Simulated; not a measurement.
Runs of the program on NiSe (Sederholmite). It takes space group P6_3/mmc (No. 194, hexagonal). The conventional cell has a = 3.661 Å, b = 3.661 Å, c = 5.356 Å, α = 90.00°, β = 90.00°, γ = 120.00°. Se (site symmetry -6m2) is surrounded by 6 Ni at 2.50 Å. Ni (site symmetry -3m) is surrounded by 6 Se at 2.50 Å and 2 Ni at 2.68 Å.

```tsv
task	level	spin	U	points for each segment of the path	hubbard projectors	double counting	gap on the mesh (eV)	pressure (GPa)	moment (μB)	V0 of scaled cells (Å³/atom)	B0 (GPa)
band structure	LDA+U	collinear, ferromagnetic start	Ni d U = 6.2 eV	14	ortho-atomic (the default)	fll (the default)	none	-1.5	(b)	-	-
band structure	LDA	collinear, ferromagnetic start	-	14	-	-	none	(a)	(c)	-	-
equation of state	PBEsol	non-collinear, ferromagnetic start, SOC	-	-	-	-	-	-	-	14.76	137
equation of state	RPBE	collinear, ferromagnetic start	-	-	-	-	-	-	-	15.98	105
```

Alike in all rows: potentials or basis built-in PAW; cell as given; k mesh 8 × 8 × 5; cutoff (eV) 420; smearing fermi-dirac 0.05 eV.

Task: Fill in the values left out.

Result: (a) -10.0; (b) 0.11; (c) 0.00.

Caveats: the PAW data sets come from PBE, with cores solved anew for the run's functional, which leaves a small shift of forces and pressure (some runs); the starting moments weren't kept (some runs); the cell was scaled at fixed shape and fractional positions, which overstates the stiffness of a crystal with free parameters, most of all of layers and chains (some runs); the magnetic or orbital state may not be the lowest (some runs); the potentials were made for another functional, which shifts forces and pressure (some runs).

A k mesh can miss the band edges, and rows without SOC leave out spin-orbit coupling on Se.

A gap of «none» marks a metal or a gap under the smearing width.

Runs at the PBE level aren't shown here.

Wall time of the runs with 4 atoms in the input: LDA band structure, 36 s; RPBE equation of state, 1.8 min; LDA+U band structure, 7.9 min; PBEsol equation of state with spin-orbit coupling, 9.7 min. They ran on 2 threads of Intel Xeon at 2.5 GHz (Skylake/Cascade Lake). This isn't a like-for-like benchmark. The hosts were shared, and the program was a development build.
